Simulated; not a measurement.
Input and command of a calculation (plane waves; scalar-relativistic PAW potentials unless the input names others):

```yaml
crystal:
  lattice:
    - [0.0, 3.613194, 3.613194]
    - [3.507894, 0.0, 3.613194]
    - [3.507894, 3.613194, 0.0]
  atoms:
    - { symbol: Cs, position: [0.0, 0.0, 0.0] }
    - { symbol: Cl, position: [0.5, 0.5, 0.5] }
basis:
  ecutwfc: "400 K"
kpoints:
  mp_grid: { grid: [6, 6, 6] }
hamiltonian:
  xc: pbe
scf:
  occupations: { method: gaussian, width: 0.02 }
  max_iter: 60
output:
  forces: true
  eigenvalues: true
  stress: true
```

```bash
dft run input.yaml --threads 1 --pin off --max-ram 1331MiB --backend cpu --events-out ev --progress --plain --runs-dir out
```

Task: What will the program do with this input?

Result: The program refuses it, because of a cutoff in the wrong unit (basis.ecutwfc: 420 → "400 K"). With the sound run's settings it is accepted.

Abridged log:
```
Error: inconsistent input (basis.ecutwfc, kpoints): the smallest per-k basis holds n_pw = 0 plane waves (k-point 1, counted from 0 among those solved) but the deck needs at least 9 band(s) per channel, and no run solves more bands than the smallest per-k basis has plane waves; raise basis.ecutwfc until the smallest per-k basis, which caps the automatic band count, holds at least 9 plane waves
```